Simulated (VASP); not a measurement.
# AgO (C2/c) in VASP: a series of runs

One crystal, AgO, is run at these levels: PBEsol, RPBE; tasks: relaxation of cell and atoms.

All numbers are computed with VASP 6.6.1; they aren't measurements. Logs are shortened: lines on timing, memory, paths and dates and some standing lists are left out, and cuts for length are marked.

### 1 The structure

The structure is monoclinic, space group C2/c (No. 15). The conventional cell has a = 4.751 Å, b = 4.357 Å, c = 5.576 Å, α = 90.00°, β = 90.65°, γ = 90.00°. Ag (site symmetry -1) is surrounded by 4 O at 2.13 Å. O (site symmetry 2) is surrounded by 4 Ag at 2.13 Å.

The cell comes from a database or a generator and needn't be the stable form of this composition.

### 2 Relaxation of cell and atoms, PBEsol

File INCAR:

```
PREC = Accurate
ENCUT = 480
EDIFF = 1E-7
ISMEAR = 0
SIGMA = 0.1
LREAL = F
LASPH = T
NELM = 100
ALGO = Normal
ISIF = 3
LWAVE = F
LCHARG = F
GGA = PS
IBRION = 2
NSW = 90
EDIFFG = -0.005
```

File KPOINTS:

```
regular mesh
0
Gamma
  14 14 8
```

File POSCAR:

```
AgO
1.0
    2.3755907500     -2.1783877000      0.0000000000
    2.3755907500      2.1783877000      0.0000000000
   -0.0628070800      0.0000000000      5.5756648500
Ag O
2 2
Direct
    0.0000000000      0.5000000000      0.5000000000
    0.5000000000      0.0000000000      0.0000000000
    0.0035848100      0.9964151900      0.2500000000
    0.9964151900      0.0035848100      0.7500000000
```

Potentials or basis: VASP PAW PBE potentials, release 64 (Ag, O_s).

Launch:

```bash
$ cat potpaw_PBE.64/Ag/POTCAR potpaw_PBE.64/O_s/POTCAR > POTCAR
$ mpirun -np 1 vasp_std > vasp.out
```

OUTCAR:

```text
PREC = Accurate
   ENCUT = 480
   EDIFF = 1E-7
   ISMEAR = 0
   LREAL = F
   LASPH = T
   NELM = 100
   ISIF = 3
   GGA = PS
   IBRION = 2
   NSW = 90
   EDIFFG = -0.005

 ion  position               nearest neighbor table
   1  0.000  0.500  0.500-   4 2.13   3 2.13   4 2.13   3 2.13   2 3.54   2 3.54   2 3.54   2 3.54

   2  0.500  0.000  0.000-   3 2.13   4 2.13   4 2.13   3 2.13   1 3.54   1 3.54   1 3.54   1 3.54

   3  0.004  0.996  0.250-   1 2.13   2 2.13   2 2.13   1 2.13
   4  0.996  0.004  0.750-   2 2.13   1 2.13   2 2.13   1 2.13

  LATTYP: Found a base centered monoclinic cell.
 ALAT       =     4.7511815000
 B/A-ratio  =     0.9169877850
 C/A-ratio  =     1.1736067300
 COS(beta)  =    -0.0112637860

  Lattice vectors:

 A1 = (   2.3755907500,  -2.1783877000,   0.0000000000)
 A2 = (   2.3755907500,   2.1783877000,   0.0000000000)
 A3 = (  -0.0628070800,   0.0000000000,   5.5756648500)

Analysis of symmetry for initial positions (statically):
=====================================================================
 Subroutine PRICEL returns:
 Original cell was already a primitive cell.

 Routine SETGRP: Setting up the symmetry group for a
 base centered monoclinic supercell.

 Subroutine GETGRP returns: Found  4 space group operations
 (whereof  2 operations were pure point group operations)
 out of a pool of  4 trial point group operations.

The static configuration has the point symmetry S_2 .
 The point group associated with its full space group is C_2h.

Analysis of symmetry for dynamics (positions and initial velocities):
=====================================================================
 Subroutine PRICEL returns:
 Original cell was already a primitive cell.

 Routine SETGRP: Setting up the symmetry group for a
 base centered monoclinic supercell.

 Subroutine GETGRP returns: Found  4 space group operations
 (whereof  2 operations were pure point group operations)
 out of a pool of  4 trial point group operations.

The dynamic configuration has the point symmetry S_2 .
 The point group associated with its full space group is C_2h.

 Subroutine INISYM returns: Found  4 space group operations
 (whereof  2 operations are pure point group operations),
 and found     1 'primitive' translations

----------------------------------------------------------------------------------------

                                     Primitive cell

  volume of cell :      57.7077

  direct lattice vectors                    reciprocal lattice vectors
     2.375590750 -2.178387700  0.000000000     0.210473963 -0.229527554  0.002370884
     2.375590750  2.178387700  0.000000000     0.210473963  0.229527554  0.002370884
    -0.062807080  0.000000000  5.575664850     0.000000000  0.000000000  0.179350809

  length of vectors
     3.223166825  3.223166825  5.576018584     0.311428657  0.311428657  0.179350809

  position of ions in fractional coordinates (direct lattice)
     0.000000000  0.500000000  0.500000000
     0.500000000  0.000000000  0.000000000
     0.003584810  0.996415190  0.250000000
     0.996415190  0.003584810  0.750000000

  ion indices of the primitive-cell ions
   primitive index   ion index
                 1           1
                 2           2
                 3           3
                 4           4

----------------------------------------------------------------------------------------

 KPOINTS: regular mesh

Automatic generation of k-mesh.
 Grid dimensions read from file:
 generate k-points for:   14   14    8

 Generating k-lattice:

  Cartesian coordinates                     Fractional coordinates (reciprocal lattice)
     0.015033855 -0.016394825  0.000169349     0.071428571  0.000000000  0.000000000
     0.015033855  0.016394825  0.000169349     0.000000000  0.071428571  0.000000000
     0.000000000  0.000000000  0.022418851     0.000000000  0.000000000  0.125000000

  Length of vectors
     0.022244904  0.022244904  0.022418851

  Shift w.r.t. Gamma in fractional coordinates (k-lattice)
     0.000000000  0.000000000  0.000000000

 Subroutine IBZKPT returns following result:
 ===========================================

 Found    429 irreducible k-points:

 Following reciprocal coordinates:
            Coordinates               Weight
  0.000000  0.000000  0.000000      1.000000
  0.071429  0.000000  0.000000      4.000000
  0.142857  0.000000  0.000000      4.000000
  0.214286 -0.000000  0.000000      4.000000
  0.285714 -0.000000  0.000000      4.000000
  0.357143 -0.000000  0.000000      4.000000
[... 16 lines left out ...]
  0.214286  0.142857  0.000000      4.000000
  0.285714  0.142857  0.000000      4.000000
 [... further k-points ...]
   k-points           NKPTS =    429   k-points in BZ     NKDIM =    429   number of bands    NBANDS=     21
   number of dos      NEDOS =    301   number of ions     NIONS =      4
   total plane-waves  NPLWV =  23040
   dimension x,y,z NGX =    24 NGY =   24 NGZ =   40
   dimension x,y,z NGXF=    48 NGYF=   48 NGZF=   80
   ions per type =               2   2
   NGX,Y,Z   is equivalent  to a cutoff of  12.38, 12.38, 11.93 a.u.
   NGXF,Y,Z  is equivalent  to a cutoff of  24.76, 24.76, 23.85 a.u.
 SYSTEM =  unknown system
   PREC   = accura    normal or accurate (medium, high low for compatibility)
   ISTART =      0    job   : 0-new  1-cont  2-samecut
   ICHARG =      2    charge: 1-file 2-atom 10-const
   ISPIN  =      1    spin polarized calculation?
   LNONCOLLINEAR =      F non collinear calculations
   LSORBIT =      F    spin-orbit coupling
   LASPH  =      T    aspherical Exc in radial PAW
   ENCUT  =  480.0 eV  35.28 Ry    5.94 a.u.   5.76  5.76  9.96*2*pi/ulx,y,z
   NELM   =    100;   NELMIN=  2; NELMDL= -5     # of ELM steps
   EDIFF  = 0.1E-06   stopping-criterion for ELM
   LREAL  =      F    real-space projection
   EDIFFG = -.5E-02   stopping-criterion for IOM
   NSW    =     90    number of steps for IOM
   IBRION =      2    ionic relax: 0-MD 1-quasi-New 2-CG
   NFREE  =      1    steps in history (QN), initial steepest desc. (CG)
   ISIF   =      3    stress and relaxation
   ISYM   =      2    0-nonsym 1-usesym 2-fastsym
   POTIM  = 0.5000    time-step for ionic-motion
   TEBEG  =    0.0;   TEEND  =   0.0 temperature during run
   PSTRESS=    0.0 pullay stress
   NELECT =      34.0000    total number of electrons
   NUPDOWN=      -1.0000    fix difference up-down
   EMIN   =  10.00;   EMAX   =-10.00  energy-range for DOS
   EFERMI =   0.00;   METHOD = LEGACY
   ISMEAR =     0;   SIGMA  =   0.10  broadening in eV -4-tet -1-fermi 0-gaus
   EFERMI_NEDOS =   21; number of points for ismear=-14 and -15
   IALGO  =     38    algorithm
   IMIX   =      4    mixing-type and parameters
     AMIX     =   0.40;   BMIX     =  1.00
     AMIX_MAG =   1.60;   BMIX_MAG =  1.00
  volume/ion in A,a.u.               =      14.43        97.36
  Fermi-wavevector in a.u.,A,eV,Ry     =   1.372429  2.593515 25.627420  1.883562
  Thomas-Fermi vector in A             =   2.498037
   LORBIT       =      0    0 simple, 1 ext, 2 COOP (PROOUT), +10 PAW based schemes
   GGA     = PS    functional components
   LHFCALC =     F    Hartree Fock is set to
   AEXX    =    0.0000 exact exchange contribution
   IVDW    =     0    specifies the selected vdW correction
   LEPSILON=     F    determine dielectric tensor
   LRPA    =     F    only Hartree local field effects (RPA)
 conjugate gradient relaxation of ions
 non-spin polarized calculation
 Gauss-broadening in eV      SIGMA  =   0.10
  energy-cutoff  :      480.00
  volume of cell :       57.71
 maximum number of plane-waves:      1398
   NGX = 11   NGY = 11   NGZ = 19

--------------------------------------- Ionic step        1  -------------------------------------------

 number of electron      33.9999996 magnetization

 Free energy of the ion-electron system (eV)
  ---------------------------------------------------
  ext. energy  EPLUGINS =         0.00000000
  ---------------------------------------------------
  free energy    TOTEN  =       -17.53334571 eV

  energy without entropy =      -17.52275025  energy(sigma->0) =      -17.52804798

------------------------ aborting loop because EDIFF is reached ----------------------------------------

  FORCE on cell =-STRESS in cart. coord.  units (eV):
  Direction    XX          YY          ZZ          XY          YZ          ZX
  --------------------------------------------------------------------------------------
  -------------------------------------------------------------------------------------
  Total       -0.7262654     -0.4981404     -1.2511023      0.0000000      0.0000000      0.0242317
  in kB      -20.1638050    -13.8302143    -34.7352110      0.0000000      0.0000000      0.6727618
  external PRESSURE =     -22.9097435 kB  Pullay stress =       0.0000000 kB
[... 95 lines left out ...]
  FREE ENERGIE OF THE ION-ELECTRON SYSTEM (eV)
  ---------------------------------------------------
  free  energy   TOTEN  =       -17.5419838592 eV

  energy  without entropy=      -17.5315212896  energy(sigma->0) =      -17.53675257

[... ionic steps 4 to 19 ...]

--------------------------------------- Ionic step       20  -------------------------------------------

 number of electron      33.9999988 magnetization

------------------------ aborting loop because EDIFF is reached ----------------------------------------
[... 71 lines left out ...]
--------------------------------------- Ionic step       22  -------------------------------------------

 number of electron      33.9999988 magnetization

 Free energy of the ion-electron system (eV)
  ---------------------------------------------------
  ext. energy  EPLUGINS =         0.00000000
  ---------------------------------------------------
  free energy    TOTEN  =       -17.54662221 eV

  energy without entropy =      -17.53694351  energy(sigma->0) =      -17.54178286

 E-fermi :   5.2278     XC(G=0): -11.1933

 val. band max:        5.2266778777   @ k =  -0.2857   0.4286   0.3750
 cond. band min:       5.2281419409   @ k =   0.5000  -0.0000   0.1250
 fundamental gap:      0.0014640632
 Fermi energy:         5.2277929046

 k-point     1 :       0.0000    0.0000    0.0000
  band No.  band energies     occupation
      1     -13.7280      2.00000
      2     -12.7045      2.00000
      3      -2.6368      2.00000
      4      -1.2373      2.00000
      5      -1.1991      2.00000
      6       0.3737      2.00000
[... 565 lines left out ...]
     20      10.8656      0.00000
     21      12.6897      0.00000

 [... further k-points ...]

------------------------ aborting loop because EDIFF is reached ----------------------------------------

  FORCE on cell =-STRESS in cart. coord.  units (eV):
  Direction    XX          YY          ZZ          XY          YZ          ZX
  --------------------------------------------------------------------------------------
  -------------------------------------------------------------------------------------
  Total       -0.0051148      0.0078597      0.0128680      0.0000000      0.0000000      0.0020782
  in kB       -0.1435946      0.2206551      0.3612594      0.0000000      0.0000000      0.0583432
  external PRESSURE =       0.1461066 kB  Pullay stress =       0.0000000 kB
[... 19 lines left out ...]
  FREE ENERGIE OF THE ION-ELECTRON SYSTEM (eV)
  ---------------------------------------------------
  free  energy   TOTEN  =       -17.5466222123 eV

  energy  without entropy=      -17.5369435057  energy(sigma->0) =      -17.54178286

 reached required accuracy - stopping structural energy minimisation
```

It took 26 min on 1 thread of Intel Xeon 6975P-C (Granite Rapids), shared host; peak memory 0.51 GiB.

What came out:

| Property | Result |
| --- | --- |
| Free energy | -17.5466 eV |
| Relaxed volume | 14.27 Å³/atom |
| Relaxed cell | a = 3.229 Å, b = 3.229 Å, c = 5.473 Å, α = 90.18°, β = 90.18°, γ = 89.16° |
| Space group after relaxing (to 0.05 Å) | Cccm (No. 66) |
| Energy gained by relaxing | 3.3 meV/atom |
| Ionic steps | 22 |
| Pressure after relaxing | 0.0 GPa |
| Band gap on the k mesh | none (metal or under the smearing width) |

Forces in eV/Å, atoms in the order of the input:
```
Ag   0.000  0.000  0.000
Ag   0.000  0.000  0.000
O    0.000  0.002  0.000
O    0.000 -0.002  0.000
```

The path:
| step | energy change (eV) | largest force (eV/Å) | pressure (GPa) | volume (Å³) |
| --- | --- | --- | --- | --- |
| 1 | 0.0000 | 0.0070 | -2.29 | 57.71 |
| 2 | -0.0049 | 0.0022 | 1.85 | 56.00 |
| 3 | -0.0086 | 0.0041 | 0.14 | 56.67 |
| 4 | -0.0093 | 0.0049 | 0.11 | 56.72 |
| 5 | -0.0105 | 0.0073 | 0.01 | 56.89 |
| 6 | -0.0093 | 0.0122 | -0.16 | 57.21 |
| 7 | -0.0107 | 0.0084 | -0.01 | 56.97 |
| 8 | -0.0110 | 0.0041 | 0.01 | 56.97 |
| 9 | -0.0116 | 0.0091 | 0.08 | 56.97 |
| 10 | -0.0123 | 0.0363 | 0.23 | 56.96 |
| 11 | -0.0124 | 0.0334 | 0.15 | 56.99 |
| 12 | -0.0128 | 0.0250 | -0.04 | 57.08 |
| 13 | -0.0129 | 0.0086 | -0.43 | 57.27 |
| 14 | -0.0129 | 0.0139 | -0.29 | 57.21 |
| 15 | -0.0131 | 0.0042 | -0.21 | 57.17 |
| 16 | -0.0132 | 0.0088 | -0.10 | 57.12 |
| 17 | -0.0132 | 0.0128 | -0.06 | 57.11 |
| 18 | -0.0133 | 0.0091 | 0.00 | 57.08 |
| 19 | -0.0133 | 0.0068 | 0.03 | 57.06 |
| 20 | -0.0133 | 0.0022 | 0.11 | 57.03 |
| 21 | -0.0133 | 0.0055 | 0.05 | 57.06 |
| 22 | -0.0133 | 0.0022 | 0.01 | 57.07 |

Final structure:
```xyz
4
Lattice="2.3000 -2.2667 0.0077 2.3000 2.2667 0.0077 -0.0427 0.0000 5.4731" Properties=species:S:1:pos:R:3 pbc="T T T"
Ag    1.1286    1.1334    2.7404
Ag    1.1500   -1.1334    0.0039
O     2.2893    2.2605    1.3760
O     2.2680   -2.2605    4.1126
```

Caveat: the PAW data sets were made with another functional, which shifts forces and pressure a little.

### 3 Relaxation of cell and atoms, RPBE

Changes to INCAR since step 2:

```diff
@@ -1,3 +1,3 @@
 PREC = Accurate
-ENCUT = 480
+ENCUT = 600
 EDIFF = 1E-7
@@ -12,3 +12,3 @@
 LCHARG = F
-GGA = PS
+GGA = RP
 IBRION = 2
```

KPOINTS is that of step 2.

POSCAR is that of step 2.

Potentials or basis: VASP PAW PBE potentials, release 64 (Ag, O).

Launch:

```bash
$ cat potpaw_PBE.64/Ag/POTCAR potpaw_PBE.64/O/POTCAR > POTCAR
$ mpirun -np 1 vasp_std > vasp.out
```

It took 63 min on 1 thread of Intel Xeon 6975P-C (Granite Rapids), shared host; peak memory 0.68 GiB.

The run converged. Its results:

```
Free energy                            : -14.1725 eV
Relaxed volume                         : 15.71 Å³/atom
Relaxed cell                           : a = 3.350 Å, b = 3.350 Å, c = 5.601 Å, α = 90.07°, β = 90.07°, γ = 90.29°
Space group after relaxing (to 0.05 Å) : P4_2/mmc (No. 131)
Energy gained by relaxing              : 31.3 meV/atom
Ionic steps                            : 19
Pressure after relaxing                : 0.0 GPa
Largest force after relaxing           : 0.004 eV/Å
Band gap on the k mesh                 : none (metal or under the smearing width)
```

Forces on the atoms (eV/Å):
```
Ag   0.000  0.000  0.000
Ag   0.000  0.000  0.000
O    0.000  0.004  0.000
O    0.000 -0.004  0.000
```

The path:
| step | energy change (eV) | largest force (eV/Å) | pressure (GPa) | volume (Å³) |
| --- | --- | --- | --- | --- |
| 1 | 0.0000 | 0.0059 | 8.44 | 57.71 |
| 2 | -0.0893 | 0.0153 | -2.80 | 64.29 |
| 3 | -0.1088 | 0.0099 | 0.05 | 62.16 |
| 4 | -0.1132 | 0.0105 | 0.05 | 62.29 |
| 5 | -0.1194 | 0.0120 | 0.04 | 62.63 |
| 6 | -0.1196 | 0.0123 | 0.03 | 62.69 |
| 7 | -0.1204 | 0.0100 | -0.03 | 62.76 |
| 8 | -0.1223 | 0.0031 | -0.24 | 62.96 |
| 9 | -0.1238 | 0.0115 | -0.66 | 63.32 |
| 10 | -0.1242 | 0.0118 | -0.57 | 63.26 |
| 11 | -0.1249 | 0.0124 | -0.29 | 63.07 |
| 12 | -0.1250 | 0.0136 | 0.27 | 62.68 |
| 13 | -0.1252 | 0.0130 | -0.02 | 62.87 |
| 14 | -0.1252 | 0.0131 | 0.00 | 62.86 |
| 15 | -0.1253 | 0.0104 | 0.00 | 62.86 |
| 16 | -0.1253 | 0.0027 | 0.00 | 62.86 |
| 17 | -0.1253 | 0.0131 | -0.02 | 62.84 |
| 18 | -0.1254 | 0.0055 | -0.02 | 62.85 |
| 19 | -0.1254 | 0.0044 | -0.02 | 62.85 |

Final structure:
```cif
data_structure
_symmetry_space_group_name_H-M 'P 1'
_symmetry_Int_Tables_number 1
_cell_length_a 3.3498
_cell_length_b 3.3498
_cell_length_c 5.6012
_cell_angle_alpha 90.067
_cell_angle_beta 90.067
_cell_angle_gamma 90.289
_cell_volume 62.85
loop_
_atom_site_label
_atom_site_type_symbol
_atom_site_fract_x
_atom_site_fract_y
_atom_site_fract_z
_atom_site_occupancy
Ag1 Ag 0.00000 0.50000 0.50000 1
Ag2 Ag 0.50000 0.00000 0.00000 1
O1 O 0.00066 0.99934 0.25000 1
O2 O 0.99934 0.00066 0.75000 1
```

Levels at points of the mesh, in eV from the Fermi level:
| k point | band 13 | band 14 | band 15 | band 16 | band 17 | band 18 | band 19 | band 20 | band 21 |
| --- | --- | --- | --- | --- | --- | --- | --- | --- | --- |
| (0.00, 0.00, 0.00) | -2.83 | -2.83 | -1.92 | -1.86 | 0.69 | 0.70 | 0.84 | 5.36 | 6.66 |
| (0.50, 0.00, 0.00) | -2.94 | -2.13 | -1.86 | -1.68 | 0.04 | 0.50 | 4.41 | 5.10 | 5.21 |
| (0.50, 0.50, 0.00) | -3.16 | -3.16 | -2.37 | -1.45 | -1.45 | 0.95 | 2.91 | 7.29 | 8.69 |
| (0.00, 0.00, 0.50) | -2.35 | -2.35 | -1.79 | -1.79 | 0.23 | 0.23 | 2.96 | 2.96 | 10.71 |
| (0.50, 0.00, 0.50) | -3.17 | -2.63 | -2.48 | -2.35 | -0.31 | 0.71 | 4.25 | 5.33 | 6.89 |
| (0.50, 0.50, 0.50) | -2.02 | -2.02 | -1.77 | -1.77 | -0.71 | -0.71 | 4.61 | 4.61 | 8.72 |

Caveat: the PAW data sets were made with another functional, which shifts forces and pressure a little.
